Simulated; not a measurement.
Input and command of a plane-wave DFT calculation:

```yaml
crystal:
  lattice:
    - [-3.139806798, 0.0, -3.139806798]
    - [0.0, -3.139806798, -3.139806798]
    - [-3.139806798, -3.139806798, 0.0]
  atoms:
    - { symbol: Ta, position: [0.25, 0.25, 0.25] }
    - { symbol: Ta, position: [0.75, 0.75, 0.75] }
    - { symbol: Ru, position: [-0.0082746372, -0.0082746372, -0.0082746372] }
    - { symbol: Ru, position: [0.5082746372, 0.5082746372, 0.5082746372] }
basis:
  ecutwfc: 420
kpoints:
  mp_grid: { grid: [16, 16, 16] }
hamiltonian:
  xc: pbesol
scf:
  occupations: { method: gaussian, width: 0.15 }
output:
  forces: true
  stress: true
  eigenvalues: true
  write_density: true
  write_potential: true
  elf: true
  volumetric_format: npy
```

```bash
dft run input.yaml --threads 2 --pin off --max-ram 5120MiB --backend cpu --events-out ev --progress --plain --runs-dir out
```

Processor: AMD EPYC 7R43 64-Core Processor (Zen 3), 2 threads, on a host shared with other jobs.

Problem. Estimate time, memory and problem size.

Solution. About 20 s on 2 threads of AMD EPYC 7R43 64-Core Processor (Zen 3), with other jobs on the host, peak memory 0.87 GiB. It solves 35 bands at 417 k points (the mesh reduced by symmetry) with about 1243 plane waves, in 7 SCF iterations.
